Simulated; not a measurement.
**RuSb$_{2}$: strain energy, fitted**

RuSb$_{2}$, Pnnm, a = 5.957 Å, b = 6.664 Å, c = 3.176 Å. The structure is a COD entry; whether it is the stable form wasn't checked. The program: PBEsol, PAW, 420 eV, Γ-centred 6×6×12 mesh on 6 atoms, Gaussian smearing 0.10 eV; no spin polarisation. Series: strain along c alone, the other axes held, atoms relaxed; x is the strain in per cent. y is the free energy over the unstrained cell, V0 = 21.012 Å³/atom.

```
x (%) y (meV/atom)
 -6.0             ?
 -4.0         25.83
 -2.0          6.11
  0.0          0.00
  2.0          5.23
  4.0         19.88
  6.0         42.29
```

Problem. Fit y = c2 x² + c3 x³ to the other rows, turn c2 into a modulus, and predict the missing energy.

Solution. Least squares on the rows shown. y = 1.4348 x² − 0.043848 x³. In eV per unit strain² c2 is 14.35; this is C33 with relaxed ions (E = ½ C33 V0 ε²): 2 × 14.35 × 160.2 / (21.012) = 219 GPa. At x = -6.0 the fit asked for gives 61.12 meV/atom. The run gave 61.85 meV/atom, so the fit is 0.73 meV/atom too low, 1.2 % of the span of the series, against an rms of 0.15 meV/atom on the fitted rows. The row lies outside the fitted range. With a term in x⁴ added, a fit to the same known rows predicts 62.40 meV/atom, a smaller miss on the other side.

Time and hardware: 10 of the runs behind this (inputs of 6 atoms) needed 43 s to 2.6 min of wall time each (median 2.4 min), on one thread of Arm Neoverse V1 or Arm Neoverse V2. For example: PBEsol single point, 43 s; PBEsol relaxation (6 runs), 2.3 to 2.6 min each. This isn't a like-for-like benchmark. The hosts were shared, and the program was a development build.
